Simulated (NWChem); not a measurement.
# C3H6O (acetone) at 3 levels

We compute a comparison of 3 runs (B3LYP/6-31G*, B2PLYP/cc-pVDZ, wB97X/cc-pVDZ) of C3H6O (acetone). 

Program for the calculation: NWChem 7.3.0.

1 further run of the same task is left out (it didn't finish).

**What is known from experiment.**

The most precise data for acetone, $\mathrm{CH_3C(O)CH_3}$, are its rotational constants. For the ground vibrational state of the main isotopologue, $A = 10165.21778(28)$, $B = 8515.16307(25)$ and $C = 4910.19878(21)$ MHz, quoted from earlier work [2]. For $\mathrm{^{13}CH_3C(O)CH_3}$, millimetre and submillimetre absorption of an enriched gas sample gave $A = 10083.03346(8)$, $B = 8277.506507(96)$ and $C = 4811.468723(58)$ MHz, in a fit reaching 1100 GHz [2]. Both sets come from the ERHAM internal-rotation model in A-reduction, with standard errors in parentheses [2]. The substitution lowers $A$, $B$ and $C$ by 82.2, 237.7 and 98.7 MHz; a calculated geometry should reproduce these differences closely, with no change in its electronic energy surface.

Two torsionally excited states of the main isotopologue were fitted from room-temperature spectra; the constants are effective ones, and the authors advise caution with the excited-state model [1]. For $v_{12}=1$, $A = 10177.0066(33)$, $B = 8502.9735(21)$ and $C = 4910.3451(15)$ MHz [1]. For $v_{17}=1$, $A = 10191.123(98)$ and $B = 8480.859(81)$ MHz [1]. Relative to the ground state, $A$ rises by 11.8 and 25.9 MHz and $B$ falls by 12.2 and 34.3 MHz, so a single torsional quantum moves these constants by far more than the fitting errors.

The dipole moment is $2.93 \pm 0.03$ D along the $b$ inertial axis, an earlier result that two papers quote [1][2]. As this is the only nonzero component [2], it can be compared directly with a calculated total moment. The effective barrier to methyl internal rotation, derived in earlier work for the main isotopologue, is $249.232\ \mathrm{cm^{-1}}$ [2].

The vibrational data are coarser. Acetone vapour in humid air absorbs near 2970, 1735, 1435, 1365, 1217 and $1092\ \mathrm{cm^{-1}}$, an attribution that rests on a database [4]. A peak at $1738\ \mathrm{cm^{-1}}$, which emerged when 2-propanol was heated over alumina, was assigned to the C=O stretch of acetone [5]. It agrees with the 1735 band to $3\ \mathrm{cm^{-1}}$.

Acetone diluted 1:10 in porous $\mathrm{N_2}$ ice at 11 K, measured by FTIR transmission before irradiation, has its C=O stretch at $1710.9\ \mathrm{cm^{-1}}$ [3]. This is 24 to $27\ \mathrm{cm^{-1}}$ below the gas values, probably because of the surroundings, so the gas values are the better reference for a free molecule. Other bands of the ice include the $\mathrm{CC_2}$ symmetric and antisymmetric stretches at 791.8 and $1229.0\ \mathrm{cm^{-1}}$, $\mathrm{CH_3}$ rocking at 871.3, 897.9 and $1096.8\ \mathrm{cm^{-1}}$, and asymmetric $\mathrm{CH_3}$ stretches at 2970.2 and $3006.3\ \mathrm{cm^{-1}}$ [3]. Bands at 1366.2 and $1419.7\ \mathrm{cm^{-1}}$ are both assigned to symmetric $\mathrm{CH_3}$ deformation [3]; for the second this is unusual, since acetone bands above $1400\ \mathrm{cm^{-1}}$ normally belong to asymmetric deformations.

A static calculation yields equilibrium rotational constants, which differ from the ground-state ones by up to about 1 %, and harmonic wavenumbers, which lie above the observed fundamentals by roughly $30\ \mathrm{cm^{-1}}$ for C=O and by some 4 % for the C–H stretches.

Sources

[1] "Laboratory rotational spectroscopy of isotopic acetone, CH$_3^{13}$C(O)CH$_3$ and $^{13}$CH$_3$C(O)CH$_3$, and astronomical search in Sagittarius B2(N2)" (2019, arXiv:1907.08073)
[2] "LLWP -- A new Loomis-Wood Software at the Example of Acetone-13C1" (2022, arXiv:2207.13953)
[3] "Chemical reactions in the nitrogen-acetone ice induced by cosmic ray analogs: relevance for the Solar System" (2017, arXiv:1712.01829)
[4] "In situ IR spectroscopy data and effect of the operational parameters on the photocatalytic activity of N-doped TiO2" (2019, doi:10.1016/j.dib.2019.103917)
[5] "Na-Influenced Bulk and Surface Properties of the So-Called Iota(ι)-Alumina: Spectroscopy and Microscopy Studies" (2021, doi:10.3389/fchem.2021.633877)

The runs below aren't set against these values.

**1. Starting point**

The species is C3H6O (10 atoms), meant as a singlet with charge 0. As SMILES, `CC(C)=O`. The coordinates come from a PBE0-D4/def2-TZVP relaxation.

Bond lengths: C1–C2 1.506 Å, C2–C3 1.506 Å, C2–O4 1.206 Å, C1–H5 1.093 Å, C1–H6 1.094 Å, C1–H7 1.088 Å, C3–H8 1.094 Å, C3–H9 1.088 Å, C3–H10 1.093 Å. Some angles: C1–C2–C3 116.4°, C1–C2–O4 121.8°, C3–C2–O4 121.8°, C2–C1–H5 110.6°, C2–C1–H6 109.7°, C2–C1–H7 110.1°, C2–C3–H8 109.7°, C2–C3–H9 110.1°, C2–C3–H10 110.6°, H5–C1–H6 106.8°.

**2. Energy and gradient at B3LYP/6-31G(d) (spherical functions) (run 1)**

run.py reads:

```python
from ase import Atoms
from ase.calculators.nwchem import NWChem

system = Atoms(['C', 'C', 'C', 'O', 'H', 'H', 'H', 'H', 'H', 'H'], positions=[
    [-0.763500, 0.843700, -0.605500],
    [0.498000, 0.046700, -0.400600],
    [0.525100, -0.866200, 0.797100],
    [1.435000, 0.134800, -1.154100],
    [-1.637300, 0.186500, -0.611300],
    [-0.898500, 1.540800, 0.227000],
    [-0.707800, 1.399400, -1.539600],
    [-0.233900, -1.646100, 0.683600],
    [1.506700, -1.325600, 0.895800],
    [0.276100, -0.314000, 1.707400],
])

calc = NWChem(
    label='run',
    theory='dft',
    memory='2200 mb',
    basis='6-31G*',
    basispar='spherical bse',
    dft={'xc': 'b3lyp', 'mult': '1', 'grid': 'xfine', 'convergence': 'energy 1e-08', 'iterations': '100', 'mulliken': None},
)
system.calc = calc

forces = system.get_forces()
e = system.get_potential_energy()
print(f"E = {e:.6f} eV")
print("forces (eV/A):")
for s, f in zip(system.symbols, forces):
    print(f"{s:2s} {f[0]:10.5f} {f[1]:10.5f} {f[2]:10.5f}")
print("dipole (e A):", system.get_dipole_moment().round(4))
```

Launch:

```console
$ export ASE_NWCHEM_COMMAND="nwchem PREFIX.nwi > PREFIX.nwo"
$ python run.py
```

Log:

```text
E = -5255.922574 eV
forces (eV/A):
C    -0.22045    0.11663    0.00530
C    -0.35173   -0.03332    0.28339
C    -0.03980   -0.13894    0.20327
O     0.78624    0.07369   -0.63229
H    -0.13323   -0.04345   -0.02113
H    -0.05173    0.10670    0.07533
H    -0.00895    0.06520   -0.09914
H    -0.07173   -0.11843    0.02427
H     0.10351   -0.05734    0.02396
H    -0.01208    0.02936    0.13704
dipole (e A): [-0.4509 -0.0423  0.3627]
```

The calculator wrote run.nwi:

```
title "run"

permanent_dir run

scratch_dir run

start run

geometry units angstrom nocenter noautosym noautoz
  C  -7.6349999999999996e-01 8.4370000000000001e-01 -6.0550000000000004e-01
  C  4.9800000000000000e-01 4.6699999999999998e-02 -4.0060000000000001e-01
  C  5.2510000000000001e-01 -8.6619999999999997e-01 7.9710000000000003e-01
  O  1.4350000000000001e+00 1.3480000000000000e-01 -1.1540999999999999e+00
  H  -1.6373000000000000e+00 1.8650000000000000e-01 -6.1129999999999995e-01
  H  -8.9849999999999997e-01 1.5407999999999999e+00 2.2700000000000001e-01
  H  -7.0779999999999998e-01 1.3994000000000000e+00 -1.5396000000000001e+00
  H  -2.3390000000000000e-01 -1.6460999999999999e+00 6.8359999999999999e-01
  H  1.5066999999999999e+00 -1.3255999999999999e+00 8.9580000000000004e-01
  H  2.7610000000000001e-01 -3.1400000000000000e-01 1.7074000000000000e+00
end

memory 2200 mb

basis spherical bse noprint
   * library 6-31G*
end

dft
  xc b3lyp
  mult 1
  grid xfine
  convergence energy 1e-08
  iterations 100
  mulliken
end

task dft gradient
```

run.nwo:

```text
Northwest Computational Chemistry Package (NWChem) 7.3.0
             --------------------------------------------------------

           Job information
           ---------------

    nwchem branch   = 7.3.0
    use scalapack   = T
    input           = run.nwi
    prefix          = run.
    data base       = run/run.db
    status          = startup
    nproc           =        1

           Memory information
           ------------------

[... 5 lines left out ...]
    hardfail = no
[... 107 lines left out ...]
  convergence criterion.
[... 42 lines left out ...]
          Spatial weights used:  Erf1
[... 32 lines left out ...]
 1-e energy   =    -494.952524
[... 52 lines left out ...]
           Coulomb energy =      212.532720497138
[... 548 lines left out ...]
          Convergence on density requested:  1.00D-05
[... 28 lines left out ...]
          total energy or number of iterations.
[... 36 lines left out ...]
                 ----------------------------------------
                 |  Time  |  1-e(secs)   |  2-e(secs)   |
                 ----------------------------------------
                 |  CPU   |       0.01   |       1.16   |
                 ----------------------------------------
                 |  WALL  |       0.01   |       1.16   |
                 ----------------------------------------

 Task  times  cpu:       30.2s     wall:       30.2s
 Total times  cpu:       30.3s     wall:       30.3s
```

Wall time 32 s (1 thread of AMD EPYC 7B13 (Zen 3), shared host); peak memory 0.14 GiB.

**3. The energy at B2PLYP/cc-pVDZ (run 2)**

c3h6o.nw reads:

```
start c3h6o
title "C3H6O B2PLYP"
memory stack 880 mb heap 220 mb global 1100 mb
charge 0

geometry units angstrom noautosym nocenter noautoz
  C       -0.763500       0.843700      -0.605500
  C        0.498000       0.046700      -0.400600
  C        0.525100      -0.866200       0.797100
  O        1.435000       0.134800      -1.154100
  H       -1.637300       0.186500      -0.611300
  H       -0.898500       1.540800       0.227000
  H       -0.707800       1.399400      -1.539600
  H       -0.233900      -1.646100       0.683600
  H        1.506700      -1.325600       0.895800
  H        0.276100      -0.314000       1.707400
end

basis "ao basis" spherical bse
  * library cc-pVDZ
end

dft
  xc hfexch 0.53 becke88 0.47 lyp 0.73 mp2 0.27
  dftmp2 semidirect
  grid xfine
  convergence energy 1e-08
  maxiter 100
  mulliken
end

mp2
  freeze core 4
end

task dft energy
```

Launch:

```console
$ nwchem c3h6o.nw > c3h6o.out
```

Log:

```text
[...]
          Wavefunction type:  closed shell.
          No. of atoms     :    10
          No. of electrons :    32
[...]
          Charge           :     0
          Spin multiplicity:     1
[...]
          AO basis - number of functions:    86
[...]
              XC Information
              --------------
                     Hartree-Fock (Exact) Exchange  0.530
                    Becke 1988 Exchange Functional  0.470
              Lee-Yang-Parr Correlation Functional  0.730
[...]
 d= 0,ls=0.0,diis     1   -192.6611191956 -3.13D+02  1.52D-02  7.68D-01     4.8
[...]
 d= 0,ls=0.0,diis     8   -192.7610872377 -7.45D-09  4.38D-06  4.44D-07    33.2
         Total DFT energy =     -192.761087237651
      One electron energy =     -498.239242548804
           Coulomb energy =      212.287633268395
    Exchange-Corr. energy =      -26.728200246638
 Nuclear repulsion energy =      119.918722289396
[...]
      Total Density - Mulliken Population Analysis
     ---------------------------------------------
    Atom       Charge   Shell Charges
 -----------   ------   -------------------------------------------------------
    1 C    6     6.01   2.01  0.66  0.33  2.11  0.85  0.04
    2 C    6     5.99   2.01  0.71  0.47  1.95  0.67  0.19
    3 C    6     6.01   2.01  0.66  0.33  2.11  0.85  0.04
    4 O    8     8.25   2.01  0.86  0.88  2.81  1.68  0.02
    5 H    1     0.96   0.75  0.18  0.03
    6 H    1     0.95   0.74  0.18  0.03
    7 H    1     0.96   0.75  0.18  0.03
    8 H    1     0.95   0.74  0.18  0.03
    9 H    1     0.96   0.75  0.18  0.03
   10 H    1     0.96   0.75  0.18  0.03
[...]
  Basis functions       =     86
[...]
```

Wall time 37 s (1 thread of AMD EPYC 7B13 (Zen 3), shared host); peak memory 0.24 GiB.

**4. Energy and forces at wB97X/cc-pVDZ (run 3)**

job.nw reads:

```
START job
memory stack 880 mb heap 220 mb global 1100 mb
charge 0

GEOMETRY units atomic noautosym nocenter noautoz
   C   -1.44280590   1.59436193  -1.14422917
   C    0.94108361   0.08825021  -0.75702429
   C    0.99229519  -1.63688077   1.50630069
   O    2.71175699   0.25473508  -2.18093292
   H   -3.09404858   0.35243392  -1.15518958
   H   -1.69791892   2.91169001   0.42896783
   H   -1.33754815   2.64448274  -2.90942234
   H   -0.44200694  -3.11067817   1.29181678
   H    2.84725035  -2.50502095   1.69281666
   H    0.52175338  -0.59337400   3.22651839
END

BASIS spherical bse
   * library cc-pVDZ
END

DFT
   xc wb97x
   grid xfine
   convergence energy 1e-08
   maxiter 100
   mulliken
END

TASK dft gradient
```

Launch:

```console
$ nwchem job.nw > job.out
```

Log:

```text
[...]
          Wavefunction type:  closed shell.
          No. of atoms     :    10
          No. of electrons :    32
[...]
          Charge           :     0
          Spin multiplicity:     1
[...]
          AO basis - number of functions:    86
[...]
              XC Information
              --------------
                       wb97x  Method XC Functional
                     Hartree-Fock (Exact) Exchange  1.000
                         wb97x Exchange Functional  1.000
                      wb97x Correlation Functional  1.000
[...]
 d= 0,ls=0.0,diis     1   -193.0079030065 -3.13D+02  1.50D-02  8.45D-01     9.2
[...]
 d= 0,ls=0.0,diis    10   -193.1129295599 -5.26D-09  2.95D-07  3.18D-10    90.2
         Total DFT energy =     -193.112929559949
      One electron energy =     -498.339423504270
           Coulomb energy =      212.372374722745
    Exchange-Corr. energy =      -27.064594449959
 Nuclear repulsion energy =      119.918713671535
[...]
      Total Density - Mulliken Population Analysis
     ---------------------------------------------
    Atom       Charge   Shell Charges
 -----------   ------   -------------------------------------------------------
    1 C    6     6.04   2.01  0.65  0.34  2.14  0.86  0.04
    2 C    6     6.04   2.01  0.70  0.48  1.97  0.70  0.18
    3 C    6     6.04   2.01  0.65  0.34  2.14  0.86  0.04
    4 O    8     8.19   2.01  0.85  0.86  2.81  1.64  0.02
    5 H    1     0.95   0.74  0.18  0.03
    6 H    1     0.95   0.74  0.18  0.03
    7 H    1     0.95   0.74  0.18  0.03
    8 H    1     0.95   0.74  0.18  0.03
    9 H    1     0.95   0.74  0.18  0.03
   10 H    1     0.95   0.74  0.18  0.03
[...]
  wavefunction    = closed shell
[...]
```

Run time: 1.9 min. Hardware: 1 thread of AMD EPYC 7B13 (Zen 3), shared host; peak memory 0.15 GiB.

**5. The series**

| run | level | task | frozen core orbitals | energy (Eh) | dipole moment (D) | HOMO energy (eV) | LUMO energy (eV) | wall time |
| --- | --- | --- | --- | --- | --- | --- | --- | --- |
| 1 | B3LYP/6-31G* (spherical functions) | gradient | – | -193.151594 | 2.79 | -6.61 | -0.20 | 32 s |
| 2 | B2PLYP/cc-pVDZ | energy | 4 | -192.959001 | 2.89 | -8.53 | 1.64 | 37 s |
| 3 | wB97X/cc-pVDZ | gradient | – | -193.112930 | 2.78 | -9.42 | 2.35 | 1.9 min |

**6. Summary of results**

```
                       quantity          value
            run 3: total energy  -193.11293 Eh
           run 3: dipole moment         2.78 D
             run 3: HOMO energy       -9.42 eV
             run 3: LUMO energy        2.35 eV
           run 3: HOMO–LUMO gap       11.77 eV
run 3: largest force on an atom     0.503 eV/Å
```

What this shows: The dipole moment (its size) runs from 2.78 D (wB97X/cc-pVDZ) to 2.89 D (B2PLYP/cc-pVDZ). A double hybrid's value is that of its SCF part. The HOMO–LUMO gap runs from 6.41 eV (B3LYP/6-31G*) to 11.77 eV (wB97X/cc-pVDZ). The two ends differ in method and basis. Totals of different functionals can't be ranked against each other. All runs together took 3.1 min, the longest 1.9 min.
